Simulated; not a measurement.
The system is CrTe2.

```
Te Cr
1.0
     3.86326    0.00000    0.00000
    -1.93163    3.34568    0.00000
     0.00000    0.00000    6.19955
Te Cr
2 1
Cartesian
  1.9316 1.1152 4.6365
  0.0000 2.2305 1.5631
  0.0000 0.0000 3.0998
```

The cell is a database's computed one.

Base run:

| Property | Result |
| --- | --- |
| Program | unnamed code |
| Functional | PBEsol |
| Potentials or basis | built-in PAW |
| Cutoff | 420 eV |
| Density cutoff | 1680 eV |
| k mesh | 6 × 6 × 4 |
| Occupations | fermi-dirac, width 0.05 eV |
| Spin | non-collinear spin, ferromagnetic start, spin-orbit coupling |
| Starting moments | [[0.0, 0.0, 0.0], [0.0, 0.0, 0.0], [0.0, 0.0, 3.0]] μB |

Its results: band gap on the k mesh none (metal or under the smearing width); pressure -3.6 GPa; net moment 2.49 μB per cell; largest force 0.200 eV/Å.

Problem. The run is repeated on the same cell with these changes: functional from PBEsol to LDA. What comes out?

Solution. Band gap on the k mesh none (metal or under the smearing width); pressure -5.8 GPa; net moment 2.44 μB per cell; largest force 0.407 eV/Å.

LDA binds more tightly than PBEsol, so the same cell stands under less pressure.

Caveats: a cell with one magnetic atom can't hold antiferromagnetic order, which such compounds often take; the PAW data sets come from PBE, with cores solved anew for the run's functional, which leaves a small shift of forces and pressure; this functional lacks dispersion, which binds the layers, so the pressure and a relaxed spacing across them are unreliable (some runs).

Not every run made on this cell is shown here.

Wall time of the runs with 3 atoms in the input: LDA band structure with spin-orbit coupling, 26 s on 2 threads of AMD EPYC 9R45 (Zen 5); PBEsol band structure with spin-orbit coupling, 40 s on 2 threads of Intel Xeon 6975P-C (Granite Rapids). Launch command: `dft run input.yaml --threads 2 --pin off --max-ram 5632MiB --backend cpu --events-out ev --progress --plain --runs-dir out`. Each time covers all that its run computed. The hosts were shared, so the times are rough. The program was a development build.
